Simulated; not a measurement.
A run of the program is set up as follows.

Contents of input.yaml:

```yaml
crystal:
  lattice:
    - [0.0, 2.7342916492, 2.7342916492]
    - [2.7342916492, 0.0, 2.7342916492]
    - [2.7342916492, 2.7342916492, 0.0]
  atoms:
    - { symbol: Se, position: [0.5, 0.5, 0.5] }
    - { symbol: Mn, position: [0.0, 0.0, 0.0], spin: 5.0 }
hamiltonian:
  xc: pbe
  pseudopotentials: { kind: paw }
magnetization:
  spin_polarized: true
  initial_magnetization: 5.0
  spin_locking: { lock_magnetization: hard }
kpoints:
  mp_grid: { grid: [7, 7, 7] }
scf:
  occupations: { method: fermi_dirac, width: 0.05 }
  lower_state_search: "off"
output:
  forces: true
  stress: true
  eigenvalues: true
```

Potentials or basis: built-in PAW.

Command:

```console
$ dft run input.yaml --threads 2 --pin off --max-ram 5632MiB --backend cpu --events-out ev --progress --plain --runs-dir out
```

Q: Estimate the pressure.

A: 0.4 GPa.

Caveat: the total moment is fixed, so each spin has its own Fermi level; a cell with one magnetic atom can't hold antiferromagnetic order, which such compounds often take; the thresholds are loose for stress.

Run time: the PBE single point behind this (2 atoms in its input) took 1.8 s of wall time on 2 threads of Arm Neoverse V1, with a peak memory of 0.31 GiB. The host was shared with other jobs. The program was a development build.
